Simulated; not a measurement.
**Zn: equation of state with PBEsol**

Zn:

```xyz
1
Lattice="0.0000 1.9648 1.9648 1.9648 0.0000 1.9648 1.9648 1.9648 0.0000" Properties=species:S:1:pos:R:3 pbc="T T T"
Zn    0.0000    0.0000    0.0000
```

This isn't the form of Zn at room conditions, which is hcp.

```json
{
 "Program": "unnamed code",
 "Task": "equation of state",
 "Functional": "PBEsol",
 "Potentials or basis": "all-electron LAPW, scalar-relativistic",
 "Basis error allowed": "0.001 eV/atom",
 "k mesh": "12 × 12 × 12",
 "Occupations": "fermi-dirac, width 0.05 eV",
 "Spin": "no spin polarisation"
}
```

```json
{
 "Equilibrium volume": "14.11 Å³/atom (rough: see the caveat)",
 "Bulk modulus": "86 GPa (rough)"
}
```

Energy against volume, from the lowest point:
```csv
volume (Å³/atom),energy (meV/atom)
14.259,0.00
14.563,3.29
14.866,9.45
15.169,18.10
15.473,28.94
15.776,41.68
16.080,56.06
```

All runs of the series together: 33 s on 1 thread of Arm Neoverse V1 (shared host).

Caveat: the minimum lies near or beyond the end of the volumes run.
